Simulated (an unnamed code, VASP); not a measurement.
One calculation of K2S, two programs

```
CELL_PARAMETERS angstrom
0.00000 4.06998 4.06998
4.06998 0.00000 4.06998
4.06998 4.06998 0.00000
ATOMIC_POSITIONS crystal
K 0.25000 0.25000 0.25000
K 0.75000 0.75000 0.75000
S 0.00000 0.00000 0.00000
```

Alike in both runs: task single point; functional PBE; k mesh 6 × 6 × 6; occupations gaussian, width 0.02 eV; no spin polarisation.

```csv
,VASP,unnamed code
version,VASP 6.6.1,unnamed code
potentials or method,"VASP PAW PBE potentials, release 64 (K_sv, S)","scalar-relativistic, plane waves, PAW"
plane-wave cutoff (eV),520,420
valence electrons in the cell,24,24
```

```csv
,VASP,unnamed code,unnamed code less VASP
gap on the k mesh at the Fermi level (eV),1.70,1.70,+0.001
least direct gap on the mesh (eV),1.73,1.73,+0.001
pressure (GPa),-2.7,-2.7,0.00
```

With one functional, cell and mesh, what is left measures potentials, basis and numerics.

A k mesh can miss the band edges.

Cost of the runs:

|  | VASP | unnamed code |
| --- | --- | --- |
| wall time | not given | 5.8 s |
| run on | 1 core | 1 thread |
| processor | Intel Xeon 6975P-C (Granite Rapids) | not recorded |
| launch command | `mpirun -np 1 vasp_std > vasp.out` | `dft run input.yaml --threads 1 --pin off --max-ram 1331MiB --backend cpu --events-out ev --progress --plain --runs-dir out` |

Each run was timed once on a shared host, so it is rough. A run may also have computed things that aren't shown. The unnamed code was a development build.
